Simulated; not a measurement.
Crystal: BaBrF.

```xyz
6
Lattice="4.5080 0.0000 0.0000 0.0000 4.5080 0.0000 0.0000 0.0000 7.4410" Properties=species:S:1:pos:R:3 pbc="T T T"
Ba    0.0000    2.2540    6.0190
Ba    2.2540    0.0000    1.4220
Br    0.0000    2.2540    2.6066
Br    2.2540    0.0000    4.8344
F     2.2540    2.2540    0.0000
F     0.0000    0.0000    0.0000
```

| Property | Result |
| --- | --- |
| Program | unnamed code |
| Task | relaxation of cell and atoms |
| Functional | LDA |
| Potentials or basis | built-in PAW |
| Cutoff | 420 eV (not typed: the program's choice for these potentials) |
| k mesh | 6 × 6 × 4 |
| Occupations | fermi-dirac, width 0.05 eV |
| Spin | no spin polarisation |

At the start: volume 25.20 Å³/atom.

**Question.** How do energy, volume and symmetry change on relaxing?

**Answer.** It ends after 8 steps and the volume is 23.37 Å³/atom (-7.3 %); space group P4/nmm (No. 129, to 0.05 Å).

The path:
```tsv
step	energy change (eV)	largest force (eV/Å)	volume (Å³)
1	0.0000	0.2026	151.22
2	-0.0407	0.7727	135.26
3	-0.1299	0.1834	140.59
4	-0.1332	0.0157	141.13
5	-0.1343	0.0021	140.65
6	-0.1233	0.0021	140.65
7	-0.1242	0.0002	140.24
8	-0.1236	0.0002	140.24
```

Final structure:
```
Ba Br F
1.0
     4.40106    0.00000    0.00000
     0.00000    4.40106    0.00000
     0.00000    0.00000    7.24049
Ba Br F
2 2 2
Direct
  0.00000 0.50000 0.80799
  0.50000 0.00000 0.19201
  0.00000 0.50000 0.35086
  0.50000 0.00000 0.64914
  0.50000 0.50000 0.00000
  0.00000 0.00000 0.00000
```

Caveat: the plane-wave basis is chosen anew once the cell has moved, so the energies of steps on either side of that aren't comparable; the PAW data sets come from PBE, with cores solved anew for the run's functional, which leaves a small shift of forces and pressure.

The LDA cell relaxation behind this (6 atoms in its input) needed 43 s of wall time on 2 threads of Arm Neoverse V1, with a peak memory of 0.46 GiB. Launch command: `dft run input.yaml --threads 2 --pin off --max-ram 5632MiB --backend cpu --events-out ev --progress --plain --runs-dir out`. The host was shared with other jobs. The program was a development build.
